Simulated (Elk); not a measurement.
# Polar Kerr spectrum of GdGa2 (P6/mmm)

```xyz
3
Lattice="4.2230 0.0000 0.0000 -2.1115 3.6572 0.0000 0.0000 0.0000 4.1370" Properties=species:S:1:pos:R:3 pbc="T T T"
Gd    0.0000    0.0000    0.0000
Ga    0.0000    2.4382    2.0685
Ga    2.1115    1.2191    2.0685
```

The source of the geometry is a structure as deposited in COD; atoms and cell stay fixed.

Functional, mesh and filling: PBE, 6×6×5 k mesh, Fermi–Dirac smearing of 0.03 eV. Elk is version 11.2.3 with local patches, all-electron APW+lo. Site moments are integrated in spheres about the atoms. Seed fields start moments on Gd1↑.

Spin–orbit coupling is on, with moments along z. The ground state is converged again, to looser thresholds, on a 9×9×8 mesh, where the moments are read and the optical conductivity of independent particles is summed with a Lorentzian width of 0.4 eV and a Drude term of the same width. θ + iε = −σxy/(σxx √(1 + 4πiσxx/ω)) for light along z, polarised along x, and the spin magnetisation along +z, which has the majority spins' angular momentum along −z.

Site moments (μB): Gd1 6.91, Ga2 -0.02, Ga3 -0.02. Cell moment 7.06 μB. Orbital moments in the spheres (μB, signed like the spin moments): Gd1 +0.107, Ga2 0.000, Ga3 0.000.

Question: Where is the Kerr rotation largest under 7 eV, and what does the spectrum look like?

Answer: +0.28° at 1.7 eV.
```json
{"ħω (eV)": "0.50", "rotation θ (°)": "+0.054", "ellipticity ε (°)": "+0.048", "Re σxx (10¹⁵ s⁻¹)": "3.62", "ω Im σxy (10³⁰ s⁻²)": "-0.027"}
{"ħω (eV)": "0.80", "rotation θ (°)": "-0.067", "ellipticity ε (°)": "+0.029", "Re σxx (10¹⁵ s⁻¹)": "3.42", "ω Im σxy (10³⁰ s⁻²)": "+0.012"}
{"ħω (eV)": "1.10", "rotation θ (°)": "-0.059", "ellipticity ε (°)": "-0.133", "Re σxx (10¹⁵ s⁻¹)": "3.77", "ω Im σxy (10³⁰ s⁻²)": "+0.084"}
{"ħω (eV)": "1.40", "rotation θ (°)": "+0.124", "ellipticity ε (°)": "-0.200", "Re σxx (10¹⁵ s⁻¹)": "4.04", "ω Im σxy (10³⁰ s⁻²)": "+0.058"}
{"ħω (eV)": "1.70", "rotation θ (°)": "+0.279", "ellipticity ε (°)": "-0.021", "Re σxx (10¹⁵ s⁻¹)": "4.07", "ω Im σxy (10³⁰ s⁻²)": "-0.122"}
{"ħω (eV)": "2.00", "rotation θ (°)": "+0.158", "ellipticity ε (°)": "+0.122", "Re σxx (10¹⁵ s⁻¹)": "4.42", "ω Im σxy (10³⁰ s⁻²)": "-0.193"}
{"ħω (eV)": "2.29", "rotation θ (°)": "+0.076", "ellipticity ε (°)": "+0.093", "Re σxx (10¹⁵ s⁻¹)": "4.64", "ω Im σxy (10³⁰ s⁻²)": "-0.140"}
{"ħω (eV)": "2.59", "rotation θ (°)": "+0.082", "ellipticity ε (°)": "+0.088", "Re σxx (10¹⁵ s⁻¹)": "4.76", "ω Im σxy (10³⁰ s⁻²)": "-0.154"}
{"ħω (eV)": "2.89", "rotation θ (°)": "+0.057", "ellipticity ε (°)": "+0.096", "Re σxx (10¹⁵ s⁻¹)": "5.34", "ω Im σxy (10³⁰ s⁻²)": "-0.178"}
{"ħω (eV)": "3.19", "rotation θ (°)": "+0.044", "ellipticity ε (°)": "+0.090", "Re σxx (10¹⁵ s⁻¹)": "5.81", "ω Im σxy (10³⁰ s⁻²)": "-0.182"}
{"ħω (eV)": "3.49", "rotation θ (°)": "+0.037", "ellipticity ε (°)": "+0.088", "Re σxx (10¹⁵ s⁻¹)": "6.01", "ω Im σxy (10³⁰ s⁻²)": "-0.179"}
{"ħω (eV)": "3.79", "rotation θ (°)": "+0.050", "ellipticity ε (°)": "+0.086", "Re σxx (10¹⁵ s⁻¹)": "6.24", "ω Im σxy (10³⁰ s⁻²)": "-0.209"}
{"ħω (eV)": "4.09", "rotation θ (°)": "+0.049", "ellipticity ε (°)": "+0.135", "Re σxx (10¹⁵ s⁻¹)": "6.46", "ω Im σxy (10³⁰ s⁻²)": "-0.273"}
{"ħω (eV)": "4.39", "rotation θ (°)": "-0.011", "ellipticity ε (°)": "+0.151", "Re σxx (10¹⁵ s⁻¹)": "6.42", "ω Im σxy (10³⁰ s⁻²)": "-0.098"}
{"ħω (eV)": "4.69", "rotation θ (°)": "-0.031", "ellipticity ε (°)": "+0.149", "Re σxx (10¹⁵ s⁻¹)": "6.12", "ω Im σxy (10³⁰ s⁻²)": "+0.036"}
{"ħω (eV)": "4.99", "rotation θ (°)": "-0.087", "ellipticity ε (°)": "+0.174", "Re σxx (10¹⁵ s⁻¹)": "5.52", "ω Im σxy (10³⁰ s⁻²)": "+0.265"}
{"ħω (eV)": "5.29", "rotation θ (°)": "-0.219", "ellipticity ε (°)": "+0.129", "Re σxx (10¹⁵ s⁻¹)": "4.99", "ω Im σxy (10³⁰ s⁻²)": "+0.635"}
{"ħω (eV)": "5.59", "rotation θ (°)": "-0.243", "ellipticity ε (°)": "-0.072", "Re σxx (10¹⁵ s⁻¹)": "4.53", "ω Im σxy (10³⁰ s⁻²)": "+0.561"}
{"ħω (eV)": "5.89", "rotation θ (°)": "-0.076", "ellipticity ε (°)": "-0.153", "Re σxx (10¹⁵ s⁻¹)": "4.09", "ω Im σxy (10³⁰ s⁻²)": "+0.044"}
{"ħω (eV)": "6.19", "rotation θ (°)": "+0.014", "ellipticity ε (°)": "-0.078", "Re σxx (10¹⁵ s⁻¹)": "3.61", "ω Im σxy (10³⁰ s⁻²)": "-0.111"}
{"ħω (eV)": "6.49", "rotation θ (°)": "-0.024", "ellipticity ε (°)": "-0.030", "Re σxx (10¹⁵ s⁻¹)": "3.20", "ω Im σxy (10³⁰ s⁻²)": "+0.013"}
{"ħω (eV)": "6.78", "rotation θ (°)": "-0.017", "ellipticity ε (°)": "-0.081", "Re σxx (10¹⁵ s⁻¹)": "2.90", "ω Im σxy (10³⁰ s⁻²)": "-0.064"}
```

Elk makes no search for lower states. An unnamed-code run of the same cell ends with similar spin moments, but no second code checked the orbital moments or the optical spectrum, which moves with the basis, the empty states and the mesh. Without U a semilocal functional puts the f levels too near the Fermi level, which can change moments and the order of magnetic states; site and cell moments are spin moments. With open f shells a run can end in a state that isn't the lowest. Elk adds the coupling by second variation, which makes splittings of heavy p states low. None of this fixes the real material's magnetic order: only patterns that fit the cell were computed, without spin fluctuations and on one mesh and smearing, with a functional that can overstate moments.

Timing: the Elk run behind this (3 atoms in its input) took 3.4 min of wall time on 2 threads of Arm Neoverse V1. The command was `OMP_NUM_THREADS=2 elk`. The host was shared with other jobs.
